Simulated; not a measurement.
# A sublattice moved along a line in TaN

Method: DFT PBEsol, scalar-relativistic, plane waves, PAW. The runs took a 420 eV cutoff, a Γ-centred 24×24×24 mesh and Gaussian smearing (0.15 eV). Spin–orbit coupling is left out, which can shift energies with elements as heavy as these. No spin polarisation. Energies are free energies at this smearing, counted from the undisturbed cell; pressure is positive in compression.

Zero of the scan (relaxed at this level; this rock-salt form isn't the usual structure):

```
CELL_PARAMETERS angstrom
0.00000 2.18784 2.18784
2.18784 0.00000 2.18784
2.18784 2.18784 0.00000
ATOMIC_POSITIONS crystal
Ta 0.50000 0.50000 0.50000
N 0.00000 0.00000 0.00000
```

Every Ta atom is moved by x along the Cartesian unit vector (0.000, 0.000, 1.000); the cell and all other atoms stay fixed. The cell is metallic on the mesh throughout.

**Question.** Over the sampled range (-0.3000 to 0.2625), is the undisturbed cell the lowest point?

**Answer.** Yes, every other sampled point lies higher.

The scan:

| x (Å) | ΔE (meV/cell) |
| --- | --- |
| -0.3000 | 487.8 |
| -0.1500 | 100.4 |
| 0.0000 | 0.0 |
| 0.0750 | 23.3 |
| 0.2250 | 246.9 |
| 0.2625 | 353.1 |

Cost: 6 runs of about 3.1 core-minutes in all, on Arm Neoverse V1 (shared hosts).